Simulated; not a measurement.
**Strain and the gap of Ag3SI (Pm-3m)**

A 5-atom cell of Ag3SI started from a crystallographic database, relaxed with r2SCAN in a PAW code. The symmetry is Pm-3m (No. 221, cubic); conventional cell a = 4.960 Å, 24.41 Å³ an atom. Ag is surrounded by 2 S at 2.48 Å and 4 I at 3.51 Å; S is surrounded by 6 Ag at 2.48 Å; I is surrounded by 12 Ag at 3.51 Å.

The axes x, y and z are those of this cell:
```
Ag S I
1.0
     4.96007    0.00000    0.00000
     0.00000    4.96007    0.00000
     0.00000    0.00000    4.96007
Ag S I
3 1 1
Direct
  0.50000 0.50000 0.00000
  0.00000 0.50000 0.50000
  0.50000 0.00000 0.50000
  0.50000 0.50000 0.50000
  0.00000 0.00000 0.00000
```

Unstrained: The PBE gap is indirect, 0.674 eV (M to Γ), below the direct gap of 1.079 eV at M. r2SCAN gives an indirect gap of 1.164 eV, from M to Γ; the least direct gap is 1.535 eV at M. The HSE06 gap is indirect, 1.698 eV (M to Γ), below the direct gap of 2.213 eV at M. Meshes: PBE 6×6×6, r2SCAN 6×6×6, HSE06 4×4×4. Strains are changes of length per length, and xy shears are angles. After each strain the atoms were relaxed again with r2SCAN within the symmetry that the strain leaves, so tilts or polar shifts that break it weren't tested; points keep the names that they have in the unstrained zone. Calculated for a static, non-magnetic cell.

Changes of the least gap in eV (an overlap counts as a negative gap):
```csv
strain,volume change (%),space group,PBE,r2SCAN,HSE06,"energy rise, r2SCAN (meV/atom)"
"biaxial +0.85 % in x and y, z held",+1.7,P4/mmm,-0.043,-0.044,-0.042,1.2
isotropic -2.51 % on every length,-7.3,Pm-3m,+0.190,+0.201,+0.188,24.7
"xy shear, engineering strain (angle) +3.07 %",0.0,Cmmm,-0.018,-0.018,-0.019,0.3
```

Biaxial +0.85 % in x and y, z held. HSE06: the gap goes from 1.698 to 1.656 eV (-0.042 eV). Stress change with r2SCAN, compression positive: xx -0.94, yy -0.94, zz -0.61 GPa.

Isotropic -2.51 % on every length. HSE06: the gap goes from 1.698 to 1.886 eV (+0.188 eV). Stress change with r2SCAN, compression positive: xx +4.77, yy +4.77, zz +4.77 GPa. For HSE06, dE_g/d ln V = -2.5 eV over this step.

Xy shear, engineering strain (angle) +3.07 %. HSE06: the gap goes from 1.698 to 1.679 eV (-0.019 eV); the M points, equivalent before, split by 17 meV, and the valence top lies at those like (0, 1/2, 1/2). Stress change with r2SCAN, compression positive: xx 0.00, yy 0.00, zz +0.03, xy -0.13 GPa.

Spin-orbit coupling is left out, which matters wherever the heavy atoms make up the band edges.

The meshes of the hybrids are coarse, so their gaps aren't converged to the digits shown.

Wall-clock times with 5 atoms in the input: PBE single point (4 runs), 2.5 to 5.9 s each; r2SCAN single point (4 runs), 5.1 to 15 s each; HSE06 single point (4 runs), 62 to 81 s each. They ran on 4 threads of Arm Neoverse V1. Launch command: `dft run input.yaml --threads 4 --pin off --max-ram 4608MiB --backend cpu --events-out ev --progress --plain --runs-dir out`. Each time covers all that its run computed. The hosts were shared with other jobs. The program was a development build.
